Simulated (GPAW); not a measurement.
The system is TiAu.

```xyz
2
Lattice="2.9865 0.0000 0.0000 -1.4932 2.5864 0.0000 0.0000 0.0000 4.5540" Properties=species:S:1:pos:R:3 pbc="T T T"
Au    0.0000    1.7242    2.2770
Ti    0.0000    0.0000    0.0000
```

Measurements of this composition are mostly on another form, of space group No. 51.

| Quantity | Value |
| --- | --- |
| Program | GPAW 26.7.0 |
| Task | single point |
| Functional | PBE |
| Potentials or basis | GPAW PAW data sets (gpaw-data 1.2.1) |
| Cutoff | 600 eV |
| Basis | pw |
| k mesh | 10 × 10 × 6 |
| Occupations | fermi-dirac, width 0.05 eV |
| Spin | no spin polarisation |

On this cell: pressure -0.7 GPa; largest force under 0.003 eV/Å; band gap on the k mesh none (metal or under the smearing width).

The same run follows on a disturbed copy (atoms moved at random, drawn with an rms of 0.05 Å):

```xyz
2
Lattice="2.9865 0.0000 0.0000 -1.4932 2.5864 0.0000 0.0000 0.0000 4.5540" Properties=species:S:1:pos:R:3 pbc="T T T"
Au   -0.0238    1.6998    2.2946
Ti    0.0233    0.0347   -0.0276
```

What changes?

The energy (extrapolated to zero smearing) moves by +6.3 meV/atom; pressure -0.4 GPa; largest force 0.315 eV/Å; band gap on the k mesh none (metal or under the smearing width).

Forces in eV/Å, atoms in the order of the input:
```
Au   0.094  0.134 -0.270
Ti  -0.094 -0.134  0.270
```

Stress tensor (GPa, compression positive):
```
-1.24 -0.69 -0.07
-0.69  0.43 -0.13
-0.07 -0.13 -0.47
```

Caveats: with these Cu and Au data sets, volumes or pressures lay over 1.5 % or 2 GPa off other programs in two to four cells of ten.

Run times: of two timed runs behind this (PBE single point; inputs of 2 atoms), the shorter took 23 s of wall time and the longer 2 min, on one thread of Intel Xeon Platinum 8581C (Emerald Rapids). The hosts were shared with other jobs.
